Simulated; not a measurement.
# Li2CuO2 (Immm): magnetic orders compared

An exercise on one series of results from a longer session: the logs are not shown, and one member is left open.

Computed with an electronic-structure code (DFT PBE+U (U_eff = 4 eV on Cu 3d), scalar-relativistic, plane waves, PAW, unless a step's input says otherwise).

### The starting structure

It takes space group Immm (No. 71, orthorhombic). The conventional cell has a = 2.903 Å, b = 3.709 Å, c = 9.368 Å, α = 90.00°, β = 90.00°, γ = 90.00°. Li (site symmetry mm2) is surrounded by 4 O at 1.96 to 1.99 Å. Around Cu (site symmetry mmm) lie 4 O at 1.98 Å. O (site symmetry mm2) has 4 Li at 1.96 to 1.99 Å and 2 Cu at 1.98 Å as nearest neighbours.

Structure file:

```xyz
5
Lattice="-1.4517 1.8544 4.6842 1.4517 -1.8544 4.6842 1.4517 1.8544 -4.6842" Properties=species:S:1:pos:R:3 pbc="T T T"
Li    0.0000    1.8544    2.7089
Li    1.4517    0.0000    1.9753
Cu    0.0000    1.8544    0.0000
O     0.0000    0.0000    3.3316
O     0.0000    0.0000    6.0368
```

This cell comes from an earlier session at PBE+U (U_eff = 4 eV on Cu 3d): 10.088 Å³/atom at 0.04 GPa, on a 10×10×10 mesh.

The first run:

Contents of input.yaml:

```yaml
crystal:
  lattice:
    - [2.9033134011, 0.0, 0.0]
    - [0.0, 3.7088713508, 0.0]
    - [0.0, 0.0, 9.3684583879]
  atoms:
    - { symbol: Li, position: [0.0, 0.5, 0.2891518116] }
    - { symbol: Li, position: [0.5, 0.0, 0.2108481884] }
    - { symbol: Cu, position: [0.0, 0.5, 0.0], spin: 1.0 }
    - { symbol: O, position: [0.0, 0.0, 0.3556235272] }
    - { symbol: O, position: [0.0, 0.0, 0.6443764728] }
    - { symbol: Li, position: [0.5, 1.0, 0.7891518116] }
    - { symbol: Li, position: [1.0, 0.5, 0.7108481884] }
    - { symbol: Cu, position: [0.5, 1.0, 0.5], spin: 1.0 }
    - { symbol: O, position: [0.5, 0.5, 0.8556235272] }
    - { symbol: O, position: [0.5, 0.5, 1.1443764728] }
basis:
  ecutwfc: 420
  ecutrho_ratio: 4
kpoints:
  mp_grid: { grid: [5, 4, 2] }
hamiltonian:
  xc: pbe
  hubbard: { sites: [{ species: Cu, l: d, u_eff: 4.0 }] }
scf:
  occupations: { method: gaussian, width: 0.05 }
output:
  forces: true
  stress: true
  eigenvalues: true
  populations: true
  hubbard: { sites: [{ species: Cu, l: d }] }
magnetization:
  spin_polarized: true
```

Started as:

```bash
$ dft run input.yaml --threads 4 --pin off --max-ram 10240MiB --backend cpu --events-out ev --progress --plain --runs-dir out
```

Among the steps run: Coarse mesh, to find the state of the open shells; Ferromagnetic, larger cell; Antiferromagnetic, propagation vector (1, 1, 1); Antiferromagnetic, propagation vector (1/2, 1/2, 0); Antiferromagnetic, propagation vector (1/2, 0, 1/2); Antiferromagnetic, propagation vector (1, 1/2, 1/2).

One of the session's tables, all rows but one given; the rest of the session is left out.

```
                                              order  above the lowest (meV/atom)  gap on the mesh (eV)
                                      ferromagnetic                          1.1                  0.65
    antiferromagnetic, propagation vector (1, 1, 1)                          0.0                  1.18
antiferromagnetic, propagation vector (1/2, 1/2, 0)                          2.4                  1.05
antiferromagnetic, propagation vector (1/2, 0, 1/2)                          2.4                  1.01
antiferromagnetic, propagation vector (1, 1/2, 1/2)                            ?                     ?
```

Estimate the missing values for antiferromagnetic, propagation vector (1, 1/2, 1/2).

**Answer.** above the lowest (meV/atom): 0.4; gap on the mesh (eV): 0.92. In the column «above the lowest (meV/atom)» it lies between antiferromagnetic, propagation vector (1, 1, 1) (0.0) and ferromagnetic (1.1).

To keep in mind: Only these orders were tried, at zero temperature; the one found in experiment may not be among them. Warnings in the runs' records: stability check not made.

Timing: 18 of the runs behind this (inputs of 5 to 10 atoms) took 11 to 67 s of wall time each (median 18 s), on 4 threads of AMD EPYC (Zen 3). For example: PBE+U single point (13 runs, 10 atoms), 11 to 46 s each; PBE+U fixed-volume relaxation (5 atoms), 66 s; PBE+U cell relaxation (10 atoms), 67 s. This isn't a like-for-like benchmark. The hosts were shared, and the program was a development build.
